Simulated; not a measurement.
# Ag2O (P-3m1): exact exchange against the cheap answer (a further series)

How far do hybrid functionals move Ag2O (P-3m1) from its cheap description, and at what price?

The COD entry's cell or inner coordinates are ideal or old and differ from later refinements, so a difference from it is no clean test against experiment.

Program: the unnamed code. Level of theory: DFT at several levels, plane waves, PAW. These are calculated values, not measurements.

3 further runs of the same task are left out: 1 that didn't finish, 2 set aside as unsound or not needed. Runs told in other sessions of the task aren't counted.

### 1 The starting structure

It takes space group P-3m1 (No. 164, trigonal). The conventional cell has a = 3.047 Å, b = 3.047 Å, c = 5.022 Å, α = 90.00°, β = 90.00°, γ = 120.00°. Ag (site symmetry 3m) is surrounded by 3 O at 2.29 Å. O (site symmetry -3m) has 6 Ag at 2.29 Å in its first shell of neighbours.

As a file:

```cif
data_structure
_symmetry_space_group_name_H-M 'P 1'
_symmetry_Int_Tables_number 1
_cell_length_a 3.0470
_cell_length_b 3.0470
_cell_length_c 5.0224
_cell_angle_alpha 90.000
_cell_angle_beta 90.000
_cell_angle_gamma 120.000
_cell_volume 40.38
loop_
_atom_site_label
_atom_site_type_symbol
_atom_site_fract_x
_atom_site_fract_y
_atom_site_fract_z
_atom_site_occupancy
Ag1 Ag 0.33333 0.66667 0.29141 1
Ag2 Ag 0.66667 0.33333 0.70859 1
O1 O 0.00000 0.00000 0.00000 1
```

An earlier run on this cell at PBE gave 10.01 GPa at 13.461 Å³/atom (8×8×6 mesh), metallic. The cell is compressed at this level.

All runs below keep this geometry.

Levels to run, all on a 6×6×4 mesh: ωPBEh; HSE06 + D3(BJ); HSE06 form (fraction 0.3). Hardware: 4 threads of Arm Neoverse V2, shared host.

An earlier series ran PBE on this mesh: volume 13.461 Å³/atom, pressure 9.89 GPa, metallic.

### 2 ωPBEh

Contents of input.yaml:

```yaml
crystal:
  lattice:
    - [3.0469915679, 0.0, 0.0]
    - [-1.5234957839, 2.6387721029, 0.0]
    - [0.0, 0.0, 5.0224391998]
  atoms:
    - { symbol: Ag, position: [0.3333333333, 0.6666666667, 0.2914125167] }
    - { symbol: Ag, position: [0.6666666667, 0.3333333333, 0.7085874833] }
    - { symbol: O, position: [0.0, 0.0, 0.0] }
basis:
  ecutwfc: 420
  ecutrho_ratio: 4
kpoints:
  mp_grid: { grid: [6, 6, 4] }
hamiltonian:
  xc: wpbeh
scf:
  occupations: { method: gaussian, width: 0.05 }
  n_extra_bands: 11
output:
  forces: true
  stress: true
  eigenvalues: true
  populations: true
  dos: { projected: true, de: 0.02 }
```

Command:

```
> dft run input.yaml --threads 4 --pin off --max-ram 8192MiB --backend cpu --events-out ev --progress --plain --runs-dir out
```

Standard output:

```text
Warning: output.stress: scf.convergence.dr2_threshold = 1e-7 eV (the SCF's general default) is looser than the 3e-10 eV advised for a printed stress (1e-10 eV for each atom of the cell: 3). What an SCF threshold leaves in a stress goes as its square root, and in the free energy as the threshold itself, and one threshold admits the most on a small cell: of the crystals measured, under no hybrid functional and no lock of the moments, on runs that ended without the residual-converged pass, on stresses that held no estimate of that error, the worst erred by over 100 MPa in a component at 1e-7 eV an atom and by under 5 at 1e-10. Set scf.convergence.dr2_threshold to 3e-10 eV or tighter. The threshold is an SCF's pass mark: one that does not reach it within its budget of iterations ends unconverged, or closes short of it on a stop that the run arms, and scf.convergence.dr2_threshold's page says what that costs each kind of run
Warning: output.stress: scf.exx.energy_threshold = 1e-6 eV is looser than the 3e-8 eV advised for a stress under a hybrid functional (1e-8 eV for each atom of the cell: 3). Every SCF of the exchange loop can meet its threshold on dr2 while the loop round them stops early: no threshold on dr2 bounds what that leaves in the stress. Set scf.exx.energy_threshold to 3e-8 eV or tighter. The threshold is the loop's pass mark: a loop that does not reach it within its budget of cycles ends unconverged, and scf.exx.energy_threshold's page has the law
Warning: RAYON_NUM_THREADS=4 ignored (pool sized by the plan → 4); use --threads N
scf.n_extra_bands = 11 over 22 filled bands (N_el = 44.0): the run solves 33 bands
Engine: dft, aarch64-unknown-linux-gnu
Pseudopotentials: kind: paw
Pseudopotential: Ag, paw, valence charge 19, recommended cutoff 420 eV (normal), Ag.paw
Pseudopotential: O, paw, valence charge 6, recommended cutoff 420 eV (normal), O.paw
Functional definition: wPBEh
  parameter a = 0.25
  parameter omega = 0.11/bohr
  exchange = wpbe_x - a*pbe_x_sr(omega) + a*exact_x_sr(omega)
  correlation = pbe_c
Crystal: 3 atoms, lattice volume = 40.382 Å³
Basis set: ecut = 420 eV, 785 PW (Γ), exchange–correlation on 48×48×72 points (8 copies of the dense FFT grid, shifted against one another)
Bands: 33, of which v1, the nominal top of the filled ones, is band 22 counted from 1 (21 counted from 0)
Symmetry: 12 space group operations
Space group: P-3m1 (ITA 164), of the structure as read, at distance tolerance 3.4e-5 Å
k-points: 24 of 144
Non-local potential: Ag, projectors of the file, l = 0: 3, l = 1: 2, l = 2: 2, l = 3: 1
Non-local potential: O, projectors of the file, l = 0: 2, l = 1: 2, l = 2: 1
PAW form: soft (Blöchl's): semilocal exchange-correlation on the pseudo side does not see the compensation charge
PAW frozen core: Ag, regenerated for the run's functional, and the local potential with it (the file was generated under x = pbe(κ = 0.804, μ = 0.2195149727645171), c = pbe(β = 0.06672455060314922))
PAW frozen core: O, regenerated for the run's functional, and the local potential with it (the file was generated under x = pbe(κ = 0.804, μ = 0.2195149727645171), c = pbe(β = 0.06672455060314922))
PAW one-centre angular grid: Ag, 590 points (default); XC on 96 Gauss nodes
PAW one-centre angular grid: O, 110 points (default); XC on 96 Gauss nodes
Initial density: superposition of atomic densities (neutral atoms: chi_scale 0, normalization atom), corrected by the library's trained network
Initial wavefunctions: pseudopotential atomic-orbital guess
Functional: x = wpbeh, c = pbe(β = 0.06672455060314922), warm-up for x = wpbeh + 0.25 (exact − pbe) at short range (hse, ω = 0.20786987370883472 Å⁻¹), c = pbe(β = 0.06672455060314922); HSE06 as its authors and Libxc compose it (pw.x's `hse`: `xc: hse06`)
SCF iter   1: F=—  HF=-15741.081130 eV  |F-HF|=—  |Δ(HF+E_count)|=         —  Δρ=6.53e-3  dr2=1.10e-2  ethr=1.77e-3  ⟨swp⟩=9.5  Hψ=3508  notcnv=0
preconditioner: auto → none  [insulator: Δε(μ)=0.123 eV  Ē_g=17.325 eV  σ=0.050 eV  W_gap=0.52  n_scr=22 (ndim 8)  ℏωp=30.9 eV  f_vac=0.000  D(μ)=1.08/eV (n_scr^D=2)]
SCF iter   2: F=—  HF=-15741.078342 eV  |F-HF|=—  |Δ(HF+E_count)|=   2.79e-3  Δρ=1.97e-3  dr2=1.63e-3  ethr=2.51e-5  ⟨swp⟩=3.5  Hψ=1935  notcnv=0  defer=5
iter 3 solved again at ethr=2.58e-7 eV; its pass at ethr=3.70e-6 eV (dr2=1.14e-4 eV) is discarded
SCF iter   3: F=—  HF=-15741.077992 eV  |F-HF|=—  |Δ(HF+E_count)|=   3.49e-4  Δρ=9.38e-4  dr2=1.13e-4  ethr=2.58e-7  ⟨swp⟩=2.0  Hψ=2871  notcnv=0
SCF iter   4: F=—  HF=-15741.078002 eV  |F-HF|=—  |Δ(HF+E_count)|=   9.74e-6  Δρ=2.59e-4  dr2=7.52e-6  ethr=2.57e-7  ⟨swp⟩=3.0  Hψ=1376  notcnv=0
SCF iter   5: F=—  HF=-15741.078008 eV  |F-HF|=—  |Δ(HF+E_count)|=   6.01e-6  Δρ=4.78e-5  dr2=2.47e-7  ethr=1.71e-8  ⟨swp⟩=3.0  Hψ=1581  notcnv=0
SCF iter   6: F=—  HF=-15741.078009 eV  |F-HF|=—  |Δ(HF+E_count)|=   5.77e-7  Δρ=6.40e-6  dr2=8.38e-9  ethr=5.61e-10  ⟨swp⟩=3.0  Hψ=1655  notcnv=0
SCF iter   7: F=-15741.078009 eV  HF=-15741.078009 eV  |F-HF|=1.46e-11  |Δ(HF+E_count)|=   3.31e-9  Δρ=9.28e-7  dr2=1.77e-10  ethr=1.91e-11  ⟨swp⟩=3.0  Hψ=1706  notcnv=0
SCF 1 converged in 7 iterations: F = -15741.078009 eV  dr2 = 1.77e-10
Initial density: handed on by an earlier stage of this run
Initial wavefunctions: those handed on with the density
Functional: x = wpbeh + 0.25 (exact − pbe) at short range (hse, ω = 0.20786987370883472 Å⁻¹), c = pbe(β = 0.06672455060314922); HSE06 as its authors and Libxc compose it (pw.x's `hse`: `xc: hse06`)
Exchange kernel: α = 0.2500, screened, ω = 0.2079 Å⁻¹, Wigner–Seitz truncation, v(0) = 1042.7317 eV·Å³, q-mesh 6×6×4, nearest image of the exchange supercell L = 18.28 Å, pair-density grid 15×15×24, without the augmentation charges, whose exchange is taken in its separable form by FFT convolution over the k-point mesh (sized by the pseudopotential files, 18×18×36 at the most), smooth part of the exact exchange by density-matrix convolution
Frozen-core exchange: fock
iter 1 solved again at ethr=2.42e-4 eV; its pass at ethr=1.00e-1 eV (dr2=1.07e-1 eV) is discarded
SCF iter   1: F=—  HF=-15746.837123 eV  |F-HF|=—  |Δ(HF+E_count)|=         —  Δρ=1.53e-2  dr2=1.17e-1  ethr=2.42e-4  ⟨swp⟩=3.3  Hψ=3261  notcnv=0
preconditioner: auto → none  [insulator: Δε(μ)=0.060 eV  Ē_g=19.658 eV  σ=0.050 eV  W_gap=0.57  n_scr=22 (ndim 8)  ℏωp=30.9 eV  f_vac=0.000  D(μ)=2.38/eV (n_scr^D=22)]
[... 6 lines left out ...]
SCF 2 stopped early in 7 iterations: F = -15746.821242 eV  dr2 = 8.99e-7
  Residual-converged pass: ⟨swp⟩=3.0  Hψ=1755  notcnv=0  max |occ|·‖R‖ = 6.5e-6 eV (tolerance 6.7e-6 eV)  dr2=8.95e-7  dr2_onsite=1.03e-7  max |Δocc| = 3.3e-10
hybrid outer 1: dexx = +2.078e-2 eV, tail = 4.08e-5 eV
Exchange kernel: α = 0.2500, screened, ω = 0.2079 Å⁻¹, Wigner–Seitz truncation, v(0) = 1042.7317 eV·Å³, q-mesh 6×6×4, nearest image of the exchange supercell L = 18.28 Å, pair-density grid 15×15×24, without the augmentation charges, whose exchange is taken in its separable form by FFT convolution over the k-point mesh (sized by the pseudopotential files, 18×18×36 at the most), smooth part of the exact exchange by density-matrix convolution
Frozen-core exchange: fock
SCF iter   1: F=—  HF=-15746.821317 eV  |F-HF|=—  |Δ(HF+E_count)|=         —  Δρ=8.76e-5  dr2=3.62e-6  ethr=4.63e-7  ⟨swp⟩=3.8  Hψ=2083  notcnv=0
preconditioner: auto → none  [insulator: Δε(μ)=0.085 eV  Ē_g=19.558 eV  σ=0.050 eV  W_gap=0.71  n_scr=22 (ndim 8)  ℏωp=30.9 eV  f_vac=0.000  D(μ)=2.07/eV (n_scr^D=22)]
SCF iter   2: F=—  HF=-15746.821317 eV  |F-HF|=—  |Δ(HF+E_count)|=   5.06e-7  Δρ=3.78e-5  dr2=4.88e-7  ethr=7.88e-9  ⟨swp⟩=3.0  Hψ=1543  notcnv=0
SCF iter   3: F=—  HF=-15746.821317 eV  |F-HF|=—  |Δ(HF+E_count)|=   5.42e-8  Δρ=3.22e-5  dr2=2.70e-7  ethr=1.04e-9  ⟨swp⟩=3.1  Hψ=1437  notcnv=0
SCF iter   4: F=—  HF=-15746.821317 eV  |F-HF|=—  |Δ(HF+E_count)|=   5.56e-8  Δρ=1.19e-5  dr2=1.65e-8  ethr=5.76e-10  ⟨swp⟩=2.9  Hψ=1379  notcnv=0
SCF iter   5: F=—  HF=-15746.821317 eV  |F-HF|=—  |Δ(HF+E_count)|=   3.71e-9  Δρ=4.49e-6  dr2=2.79e-9  ethr=3.48e-11  ⟨swp⟩=3.5  Hψ=1799  notcnv=0  defer=2
SCF iter   6: F=-15746.821317 eV  HF=-15746.821317 eV  |F-HF|=4.18e-11  |Δ(HF+E_count)|=  5.46e-12  Δρ=1.28e-6  dr2=1.52e-10  ethr=6.02e-12  ⟨swp⟩=3.2  Hψ=1601  notcnv=0  defer=2
SCF 3 converged in 6 iterations: F = -15746.821317 eV  dr2 = 1.52e-10
  Residual-converged pass: ⟨swp⟩=3.0  Hψ=1450  notcnv=0  max |occ|·‖R‖ = 2.6e-7 eV (tolerance 2.7e-7 eV)  dr2=1.51e-10  dr2_onsite=4.33e-11  max |Δocc| = 1.6e-12
hybrid outer 2: dexx = +8.262e-7 eV, tail = 3.19e-8 eV, Δε = 2.52e-3 eV (about 8.94e-5 eV left of the loop's levels), ΔF = 5.35e-2 eV/Å (tail 7.16e-3)
Exchange kernel: α = 0.2500, screened, ω = 0.2079 Å⁻¹, Wigner–Seitz truncation, v(0) = 1042.7317 eV·Å³, q-mesh 6×6×4, nearest image of the exchange supercell L = 18.28 Å, pair-density grid 15×15×24, without the augmentation charges, whose exchange is taken in its separable form by FFT convolution over the k-point mesh (sized by the pseudopotential files, 18×18×36 at the most), smooth part of the exact exchange by density-matrix convolution
Frozen-core exchange: fock
SCF iter   1: F=—  HF=-15746.821317 eV  |F-HF|=—  |Δ(HF+E_count)|=         —  Δρ=5.59e-6  dr2=5.39e-9  ethr=3.63e-10  ⟨swp⟩=4.7  Hψ=1870  notcnv=0
SCF iter   2: F=—  HF=-15746.821317 eV  |F-HF|=—  |Δ(HF+E_count)|=   1.42e-9  Δρ=4.14e-6  dr2=3.65e-9  ethr=9.91e-12  ⟨swp⟩=3.0  Hψ=1388  notcnv=0  defer=1
SCF iter   3: F=—  HF=-15746.821317 eV  |F-HF|=—  |Δ(HF+E_count)|=  4.49e-10  Δρ=3.12e-6  dr2=4.06e-9  ethr=7.32e-12  ⟨swp⟩=3.1  Hψ=1455  notcnv=0  defer=1
SCF iter   4: F=-15746.821317 eV  HF=-15746.821317 eV  |F-HF|=1.82e-11  |Δ(HF+E_count)|=   1.09e-9  Δρ=3.98e-7  dr2=4.02e-11  ethr=7.32e-12  ⟨swp⟩=3.0  Hψ=1359  notcnv=0
SCF 4 converged in 4 iterations: F = -15746.821317 eV  dr2 = 4.02e-11
  Residual-converged pass: ⟨swp⟩=3.0  Hψ=1638  notcnv=0  max |occ|·‖R‖ = 2.5e-7 eV (tolerance 2.7e-7 eV)  dr2=4.08e-11  dr2_onsite=3.37e-12  max |Δocc| = 3.5e-12
hybrid outer 3: dexx = +5.617e-9 eV, tail = 1.14e-10 eV, Δε = 1.60e-4 eV (about 1.22e-5 eV left of the loop's levels), ΔF = 1.61e-3 eV/Å (tail 3.42e-4)
hybrid SCF converged: 3 outer / 17 inner (+7 warm-up), last move |dexx| = 5.62e-9 eV, tail = 1.14e-10 eV
Stability not checked: this state was not tested for a lower state beside it, because the functional holds exact exchange (a hybrid, or Hartree-Fock), whose exchange loop this test does not read (fock_operator; see scf.lower_state_search)
Free energy (F): -15746.821317 eV
Frozen-core exchange: fock
Harris-Foulkes:  -15746.821317 eV  (|F-HF|=1.82e-11)
Internal energy: -15746.818734 eV  (E = F + TS)
E sigma→0 (E₀):  -15746.820025 eV
Entropy (-TS):   -0.002583 eV (-0.861 meV/atom)
Fermi energy:    14.513394 eV
--- Per-component energies (eV) ---
  E_band       = -578.854230
  E_kinetic    = 1232.132171
  E_local      = -4718.578145  (includes V_loc(G=0)·N_el)
  E_nonlocal   = 210.710430
  E_hartree    = 2118.967670
  E_xc         = -353.406400
  E_vxc        = -445.247118  (∫ρ·V_xc dr)
  E_exx        = -178.361053  (= α·E_x^exact, valence–valence)
  E_paw        = -7875.825485  (= ΣΔE_a)
  E_vpaw       = -739.088081  (= ΣTr[D̂ρ^β])
  E_aug_tail   = 0.002980  (compensation charges beyond the density's cutoff)
  E_ewald      = -6181.246732
  E_core_change = -1.214171  (= ΣΔE_core)
  E_smearing   = -0.002583  (= −TS)
  E_closure    = 0.000001  (closes the sum)
  Σ components = -15746.821317   (vs F -15746.821317, Δ=0.00e0)
--- Forces (eV/Å), atoms counted from 1 ---
  atom   1  Ag     0.00000000    -0.00000000    -0.34084089
  atom   2  Ag    -0.00000000     0.00000000     0.34084089
  atom   3  O      0.00000000    -0.00000000     0.00000000
  max |Σ_I F_I| component: 1.39e-17 eV/Å
--- Stress (GPa, compression-positive) ---
        8.864454      -0.000000       0.000000
       -0.000000       8.864454      -0.000000
        0.000000      -0.000000       5.609250
  P = ⅓ Tr σ = 7.7794 GPa (77.794 kbar)
--- Band table (eV; the first three rows and the last of 24) ---
  k-point 0: bands = ["-81.0973", "-81.0747", "-43.3277", "-43.2156", "-43.2156", "-43.1698", "-43.1698", "-43.1597", "-5.1069", "7.6114", "9.3598", "9.3598", "9.6559", "9.8012", "9.8012", "10.4770", "10.6474", "10.6474", "10.7651", "10.7651", "11.5647", "14.6157", "14.6157", "21.6435", "23.0102", "32.4397", "32.4397", "32.5387", "33.7787", "35.9412", "35.9412", "36.0996", "36.3129"]
  k-point 1: bands = ["-81.0969", "-81.0751", "-43.3214", "-43.2151", "-43.2151", "-43.1704", "-43.1704", "-43.1664", "-5.0895", "7.4797", "9.0920", "9.1143", "9.1143", "9.7951", "9.7951", "10.5277", "10.7450", "10.7450", "11.1460", "11.1460", "12.7483", "14.3372", "14.3372", "19.4267", "25.5324", "31.5015", "32.8124", "32.8558", "32.8558", "35.7013", "35.7231", "35.7231", "37.5064"]
  k-point 2: bands = ["-81.0965", "-81.0754", "-43.3145", "-43.2146", "-43.2146", "-43.1739", "-43.1709", "-43.1709", "-5.0720", "7.3331", "8.7767", "8.9571", "8.9571", "9.7329", "9.7329", "10.6106", "10.8634", "10.8634", "11.5286", "11.5286", "13.8943", "14.0051", "14.0051", "17.9523", "28.2986", "28.8281", "33.1877", "33.4294", "33.4294", "34.8117", "35.2892", "35.2892", "37.4461"]
  k-point 23: bands = ["-81.0793", "-81.0793", "-43.2987", "-43.2987", "-43.2802", "-43.2193", "-43.1861", "-43.1861", "-4.4453", "8.1315", "8.1315", "8.3174", "9.0408", "9.8066", "9.8066", "10.8654", "11.3702", "11.3702", "11.9876", "12.4516", "12.4516", "13.7667", "20.0830", "20.0830", "22.8625", "25.8603", "25.8603", "26.4323", "32.4267", "32.4267", "34.7939", "34.7939", "38.4041"]
--- Löwdin populations: 3 sites ---
  site symbol       q [e]
     0     Ag     18.3903
     1     Ag     18.3903
     2      O      6.9780
  spilling = 0.005488 (of n_electrons = 44.000000)
```

It took 11 s on 4 threads of Arm Neoverse V2, shared host; peak memory 1.2 GiB.

This gives: volume 13.461 Å³/atom, pressure 7.78 GPa, metallic.

States per cell in windows of 1 eV (zero at the Fermi level), total and by projection:

| from | to | total | Ag 4d | O 2p | Ag 5s |
| --- | --- | --- | --- | --- | --- |
| -7 | -6 | 3.44 | 1.97 | 1.13 | 0.32 |
| -6 | -5 | 5.23 | 4.33 | 0.73 | 0.13 |
| -5 | -4 | 4.14 | 3.70 | 0.22 | 0.16 |
| -4 | -3 | 6.68 | 6.15 | 0.37 | 0.11 |
| -3 | -2 | 2.53 | 1.80 | 0.57 | 0.10 |
| -2 | -1 | 1.96 | 0.81 | 0.89 | 0.16 |
| -1 | 0 | 2.10 | 0.75 | 1.22 | 0.06 |
| 0 | 1 | 0.39 | 0.10 | 0.19 | 0.08 |
| 1 | 2 | 0.31 | 0.06 | 0.10 | 0.12 |
| 2 | 3 | 0.38 | 0.06 | 0.09 | 0.17 |
| 3 | 4 | 0.59 | 0.07 | 0.08 | 0.31 |
| 4 | 5 | 0.20 | 0.02 | 0.02 | 0.12 |
| 5 | 6 | 0.25 | 0.01 | 0.02 | 0.14 |

The projection uses the shells of the potentials' files: it has no valence p orbitals on Ag, so such weight is missing from the shares.

(Continued in part 2 of 3.)
